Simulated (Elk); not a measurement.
Wanted: the native input for an Elk 11.2.3 (patched build) run.

```
Task                : band structure
Functional          : TB-mBJ
Potentials or basis : APW+lo
rgkmax              : 8
k mesh              : 9 × 9 × 9
Occupations         : fermi-dirac, width 0.05 eV
Spin                : spin-orbit coupling, no magnetisation
Band path           : G-X-W-K-G-L-U-W-L-K
tasks               : [0, 21, 33, 43, 53]
Muffin-tin radii    : Pb 2.8 bohr
gmaxvr              : 14
lmaxapw             : 9
lmaxo               : 8
nrmtscf             : 1.5
nempty              : 12
epsengy             : 1e-05
maxscl              : 80
spinorb             : yes
cmagz               : yes
metagga             : yes
tshift              : no
```

Crystal: Pb.

```
CELL_PARAMETERS angstrom
0.00000 2.47502 2.47502
2.47502 0.00000 2.47502
2.47502 2.47502 0.00000
ATOMIC_POSITIONS crystal
Pb 0.00000 0.00000 0.00000
```

The input as run:

elk.in

```
tasks
  0
  21
  33
  43
  53

xctype
  100 208 12

rgkmax
  8.0

gmaxvr
  14.0

lmaxapw
  9

lmaxo
  8

nrmtscf
  1.5

nempty
  12

epsengy
  1e-05

maxscl
  80

stype
  3

swidth
  0.001837466

spinorb
  .true.

cmagz
  .true.

metagga
  .true.

plot1d
  10 80
  0.0 0.0 0.0
  0.5 0.0 0.5
  0.5 0.25 0.75
  0.375 0.375 0.75
  0.0 0.0 0.0
  0.5 0.5 0.5
  0.625 0.25 0.625
  0.5 0.25 0.75
  0.5 0.5 0.5
  0.375 0.375 0.75

plot3d
  0 0 0
  1 0 0
  0 1 0
  0 0 1
  18 18 18

tshift
  .false.

sppath
  './'

avec
  0.00000000000 4.67710995297 4.67710995297
  4.67710995297 0.00000000000 4.67710995297
  4.67710995297 4.67710995297 0.00000000000

atoms
  1
  'Pb.in'
  1
  0.0000000000 0.0000000000 0.0000000000   0.000 0.000 0.000

ngridk
  9 9 9
```

Pb.in

```
 'Pb'                                       : spsymb
 'lead'                                     : spname
  -82.0000                                  : spzn
   377702.4943                              : spmass
  0.220863E-06    2.8000    53.2955    700    : rminsp, rmt, rmaxsp, nrmt
  24                                        : nstsp
   1   0   1   2.00000  T                   : nsp, lsp, ksp, occsp, spcore
   2   0   1   2.00000  T
   2   1   1   2.00000  T
   2   1   2   4.00000  T
   3   0   1   2.00000  T
   3   1   1   2.00000  T
   3   1   2   4.00000  T
   3   2   2   4.00000  T
   3   2   3   6.00000  T
   4   0   1   2.00000  T
   4   1   1   2.00000  T
   4   1   2   4.00000  T
   4   2   2   4.00000  T
   4   2   3   6.00000  T
   4   3   3   6.00000  T
   4   3   4   8.00000  T
   5   0   1   2.00000  T
   5   1   1   2.00000  T
   5   1   2   4.00000  T
   5   2   2   4.00000  F
   5   2   3   6.00000  F
   6   0   1   2.00000  F
   6   1   1   1.00000  F
   6   1   2   1.00000  F
   1                                        : apword
    0.1500   0  F                           : apwe0, apwdm, apwve
   0                                        : nlx
   5                                        : nlorb
   0   2                                    : lorbl, lorbord
    0.1500   0  F                           : lorbe0, lorbdm, lorbve
    0.1500   1  F
   1   2                                    : lorbl, lorbord
    0.1500   0  F                           : lorbe0, lorbdm, lorbve
    0.1500   1  F
   2   2                                    : lorbl, lorbord
    0.1500   0  F                           : lorbe0, lorbdm, lorbve
    0.1500   1  F
   2   2                                    : lorbl, lorbord
    0.1500   0  F                           : lorbe0, lorbdm, lorbve
   -0.7322   0  T
   0   2                                    : lorbl, lorbord
    0.1500   0  F                           : lorbe0, lorbdm, lorbve
   -0.4439   0  T
```

Potentials or basis: APW+lo.

Run with:

```sh
$ OMP_NUM_THREADS=4 elk
```

It gave:

```yaml
Band_gap_along_the_path: none (metal or under the smearing width)
Density_of_states_at_the_Fermi_level: 0.32 states/eV per cell
```

Caveat: this is a model potential without an energy functional, so only levels have meaning; spin-orbit coupling enters by a second variation, which tends to give splittings of heavy p shells too low and no reliable volumes; some core charge leaks from the spheres.

Run time: 4.9 min on 4 threads of Arm Neoverse V1, with other jobs on the host, peak memory 0.57 GiB.
